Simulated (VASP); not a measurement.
# TiSe2: relaxation of cell and atoms with PBEsol+rVV10

TiSe2:

```
Se Ti
1.0
     3.53600    0.00000    0.00000
    -1.76800    3.06227    0.00000
     0.00000    0.00000    6.00400
Se Ti
2 1
Direct
  0.66667 0.33333 0.74480
  0.33333 0.66667 0.25520
  0.00000 0.00000 0.00000
```

```
Program                : VASP 6.6.1
Task                   : relaxation of cell and atoms
Functional             : PBEsol
Dispersion             : rVV10
Potentials or basis    : VASP PAW PBE potentials, release 64 (Se, Ti_sv)
Cutoff                 : 600 eV
k mesh                 : 9 × 9 × 5
Occupations            : fermi-dirac, width 0.05 eV
Spin                   : no spin polarisation
Further INCAR settings : ALGO = Fast; EDIFF = 1e-07; IBRION = 2; EDIFFG = -0.005; NSW = 40; ISIF = 3
```

```
Relaxed volume                         : 20.39 Å³/atom
Relaxed cell                           : a = 3.468 Å, b = 3.468 Å, c = 5.873 Å, α = 90.00°, β = 90.00°, γ = 120.00°
Space group after relaxing (to 0.05 Å) : P-3m1 (No. 164)
Energy gained by relaxing              : 9.9 meV/atom
Ionic steps                            : 12
Pressure after relaxing                : 0.0 GPa
Band gap on the k mesh                 : none (metal or under the smearing width)
```

Forces on the atoms (eV/Å):
```
Se   0.000  0.000 -0.002
Se   0.000  0.000  0.002
Ti   0.000  0.000  0.000
```

Step by step:
```
step  energy change (eV)  largest force (eV/Å)  pressure (GPa)  volume (Å³)
   1              0.0000                0.0450           -2.59        65.01
   2             -0.0099                0.4720            2.00        61.77
   3             -0.0176                0.2592            0.08        63.03
   4             -0.0232                0.1485           -0.03        62.67
   5             -0.0247                0.0598           -0.13        62.37
   6             -0.0262                0.0578           -0.12        62.14
   7             -0.0291                0.0491            0.17        61.44
   8             -0.0263                0.0176            0.79        60.03
   9             -0.0295                0.0488            0.35        61.07
  10             -0.0284                0.1108           -0.76        61.47
  11             -0.0298                0.0015           -0.08        61.19
  12             -0.0298                0.0021            0.01        61.18
```

Final structure:
```xyz
3
Lattice="3.4684 0.0000 0.0000 -1.7342 3.0038 0.0000 0.0000 0.0000 5.8727" Properties=species:S:1:pos:R:3 pbc="T T T"
Se    1.7342    1.0012    4.3238
Se    0.0000    2.0025    1.5489
Ti    0.0000    0.0000    0.0000
```

Levels at points of the mesh, in eV from the Fermi level:
| k point | band 8 | band 9 | band 10 | band 11 | band 12 | band 13 | band 14 | band 15 | band 16 |
| --- | --- | --- | --- | --- | --- | --- | --- | --- | --- |
| (0.00, 0.00, 0.00) | -2.19 | -2.19 | 0.41 | 0.57 | 0.57 | 0.61 | 0.72 | 0.72 | 3.45 |

It took 21 min on 1 thread of Intel(R) Xeon(R) 6975P-C (Granite Rapids) (shared host), peak memory 0.4 GiB.

Caveat: the PAW data sets were made with another functional, which shifts forces and pressure a little.
